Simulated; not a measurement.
Wanted: the native input for a run.

```
Task                : single point
Functional          : PBE
Potentials or basis : built-in PAW
Cutoff              : 420 eV (not typed: the program's choice for these potentials)
k mesh              : 9 × 9 × 9
Occupations         : fermi-dirac, width 0.05 eV
Spin                : no spin polarisation
```

Crystal: LaGe3Rh.

```xyz
5
Lattice="-2.2161 2.2161 5.0507 2.2161 -2.2161 5.0507 2.2161 2.2161 -5.0507" Properties=species:S:1:pos:R:3 pbc="T T T"
La    0.0000    0.0000    5.8455
Rh    0.0000    0.0000    2.4130
Ge    0.0000    0.0000    0.0038
Ge    0.0000    2.2161    3.4539
Ge    2.2161    0.0000    3.4539
```

The cell is a database's computed one.

One way to write it, as run:

input.yaml

```yaml
crystal:
  lattice:
    - [-2.2160949951, 2.2160949951, 5.0506525313]
    - [2.2160949951, -2.2160949951, 5.0506525313]
    - [2.2160949951, 2.2160949951, -5.0506525313]
  atoms:
    - { symbol: La, position: [0.57868442, 0.57868442, 0.0] }
    - { symbol: Rh, position: [0.23887923, 0.23887923, 0.0] }
    - { symbol: Ge, position: [0.00037862, 0.00037862, 0.0] }
    - { symbol: Ge, position: [0.84192515, 0.34192515, 0.5] }
    - { symbol: Ge, position: [0.34192515, 0.84192515, 0.5] }
hamiltonian:
  xc: pbe
  pseudopotentials: { kind: paw }
kpoints:
  mp_grid: { grid: [9, 9, 9] }
scf:
  occupations: { method: fermi_dirac, width: 0.05 }
output:
  forces: true
  stress: true
  eigenvalues: true
```

Potentials or basis: built-in PAW.

Run with:

```console
$ dft run input.yaml --threads 2 --pin off --max-ram 5120MiB --backend cpu --events-out ev --progress --plain --runs-dir out
```

Results of the run:

```yaml
Pressure: 2.0 GPa
Largest_force: 0.071 eV/Å
Band_gap_on_the_k_mesh: none (metal or under the smearing width)
```

Wall time 8 s on 2 threads of Intel(R) Xeon(R) 6975P-C (Granite Rapids) (shared host), peak memory 0.6 GiB.
